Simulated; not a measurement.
Does relaxation matter for the field gradients of Al2O3 with Ga replacing Al?

Start: a supercell of Al2O3 (corundum type, R-3c) built from a measured structure from the Crystallography Open Database (COD), with all atoms left at the host's positions.

```cif
data_Al15GaO24
_symmetry_space_group_name_H-M 'R3:H'
_symmetry_Int_Tables_number 146
_cell_length_a 9.5210
_cell_length_b 9.5210
_cell_length_c 12.9956
_cell_angle_alpha 90.000
_cell_angle_beta 90.000
_cell_angle_gamma 120.000
loop_
_atom_site_label
_atom_site_type_symbol
_atom_site_symmetry_multiplicity
_atom_site_Wyckoff_symbol
_atom_site_fract_x
_atom_site_fract_y
_atom_site_fract_z
Ga Ga 3 a 0.0000 0.0000 0.3522
Al2 Al 9 b 0.1667 0.8333 0.6855
Al5 Al 3 a 0.0000 0.0000 0.1478
Al6 Al 9 b 0.1667 0.8333 0.4812
Al9 Al 3 a 0.0000 0.0000 0.6478
Al10 Al 9 b 0.8333 0.1667 0.3145
Al13 Al 3 a 0.0000 0.0000 0.8522
Al14 Al 9 b 0.8333 0.1667 0.5188
O17 O 9 b 0.8200 0.9867 0.5833
O18 O 9 b 0.3200 0.4867 0.5833
O19 O 9 b 0.1533 0.1533 0.2500
O20 O 9 b 0.3200 0.9867 0.5833
O29 O 9 b 0.1800 0.0133 0.4167
O30 O 9 b 0.6800 0.5133 0.4167
O31 O 9 b 0.8467 0.8467 0.7500
O32 O 9 b 0.6800 0.0133 0.4167
```

One atom of each set is listed; the run and its k-mesh use a cell of 40 atoms with edges of 7.00, 7.00, 7.00 Å.

The numbers come from a DFT calculation (PBE, plane waves and PAW, scalar-relativistic, 420 eV cutoff, Γ-centred 3×3×3 k-points, Fermi–Dirac smearing 0.01 eV).

The largest force at the start is 1.6 eV/Å. Relaxing the ions at fixed cell moves them by 0.069 Å at most (atom 37, O) and 0.027 Å rms.

```
site  moved (Å)                   first shell before                    first shell after  V_zz before (10²¹ V/m²)  η before
  Ga      0.061                   6 O at 1.85–1.97 Å                   6 O at 1.90–2.06 Å                     1.80      0.00
 Al9      0.001                   6 O at 1.85–1.97 Å                   6 O at 1.86–1.97 Å                     0.57      0.00
Al10      0.015                   6 O at 1.85–1.97 Å                   6 O at 1.85–1.97 Å                     0.58      0.02
Al14      0.006                   6 O at 1.85–1.97 Å                   6 O at 1.84–1.98 Å                     0.58      0.06
 O19      0.046  3 Al at 1.85–1.97 Å, 1 Ga at 1.97 Å  3 Al at 1.84–1.97 Å, 1 Ga at 2.06 Å                    -3.87      0.48
 O20      0.008                  4 Al at 1.85–1.97 Å                  4 Al at 1.85–1.97 Å                    -3.89      0.51
 O29      0.069  3 Al at 1.85–1.97 Å, 1 Ga at 1.85 Å  3 Al at 1.84–1.97 Å, 1 Ga at 1.90 Å                    -4.46      0.71
 O30      0.011                  4 Al at 1.85–1.97 Å                  4 Al at 1.85–1.98 Å                    -3.87      0.50
 O31      0.009                  4 Al at 1.85–1.97 Å                  4 Al at 1.85–1.97 Å                    -3.88      0.51
 O32      0.015                  4 Al at 1.85–1.97 Å                  4 Al at 1.85–1.98 Å                    -3.87      0.51
```

Problem. How do the gradients change?

Solution. 

| site | V_zz after | η after | change of V_zz |
| --- | --- | --- | --- |
| Ga | 2.76 | 0.00 | +0.96 |
| Al9 | 0.50 | 0.00 | -0.07 |
| Al10 | 0.54 | 0.44 | -0.04 |
| Al14 | 0.69 | 0.88 | +0.11 |
| O19 | -3.85 | 0.52 | +0.02 |
| O20 | -3.73 | 0.45 | +0.16 |
| O29 | -4.56 | 0.79 | -0.10 |
| O30 | -3.73 | 0.57 | +0.14 |
| O31 | -3.79 | 0.59 | +0.09 |
| O32 | -3.99 | 0.50 | -0.12 |

The largest change of V_zz is on Ga, from 1.80 to 2.76. In per cent, |V_zz| changes by +53 on Ga, -12 to +19 on Al, -4 to +3 on O (all sites that start above 0.5). Where |V_zz| stays above 0.1, η moves most on Al14, from 0.06 to 0.88. The table leaves out 6 of the 16 sites, with |V_zz| up to 3.93; their tensors move by 0.21 at most along any direction. The statements above cover all sites.

The defect repeats with the cell of 40 atoms, so it feels its images: sites between two images don't show the values beside a lone defect, and zeros or small values of η there can come from the images' arrangement. Al and O carry a gradient in the pure host already, so the values there aren't the defect's effect alone. The cell keeps the host's lattice, where the PBE pressure is 10 GPa.
Before: The neighbours have not yet relaxed around the defect (largest force 1.6 eV/Å), so a real crystal will differ.
After: The relaxation keeps the site symmetry 3 of the start, so the impurity can move only along its axis; a start off the site could end lower.

Time and hardware: of two timed runs behind this (inputs of 40 atoms), the shorter needed 53 s of wall time and the longer 2.7 min, on one thread of Arm Neoverse V1. Launch command: `dft run input.yaml --threads 1 --pin off --max-ram 3072MiB --backend cpu --events-out ev --progress --plain --runs-dir out`. The machines were shared, and the program was a development build.
